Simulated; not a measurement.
Here is a calculation.

input.yaml

```yaml
crystal:
  lattice:
    - [3.947544, 0.0, 0.0]
    - [0.0, 3.947544, 0.0]
    - [0.0, 0.0, 3.947544]
  atoms:
    - { symbol: Pb, position: [0.0, 0.0, 0.0] }
    - { symbol: Fe, position: [0.5, 0.5, 0.5] }
    - { symbol: O, position: [0.0, 0.5, 0.5] }
    - { symbol: O, position: [0.5, 0.0, 0.5] }
    - { symbol: O, position: [0.5, 0.5, 0.0] }
hamiltonian:
  xc: pbesol
  pseudopotentials: { kind: paw }
kpoints:
  mp_grid: { grid: [7, 7, 7] }
scf:
  occupations: { method: fermi_dirac, width: 0.05 }
output:
  forces: true
  stress: true
  eigenvalues: true
```

Potentials or basis: built-in PAW.

Command:

```bash
$ dft run input.yaml --threads 2 --pin off --max-ram 5632MiB --backend cpu --events-out ev --progress --plain --runs-dir out
```

Q: Predict the pressure.

A: -20.3 GPa.

Q: Estimate the band gap on the k mesh.

A: None (metal or under the smearing width).

Caveat: the pressure holds a Pulay correction of +0.7 GPa for the finite cutoff; the run has no spin polarisation; semilocal functionals often make such compounds metallic where correlation or magnetic order opens a gap, which also shifts bond lengths; the PAW data sets come from PBE, with cores solved anew for the run's functional, which leaves a small shift of forces and pressure. With open d or f shells a metallic result of PBEsol can be an artefact of self-interaction; +U or a hybrid may open a gap.

The PBEsol single point behind this (5 atoms in its input) needed 0.93 s (wall time) on 2 threads of AMD EPYC 7R13 (Zen 3), with a peak memory of 0.42 GiB. The host was shared with other jobs. The program was a development build.
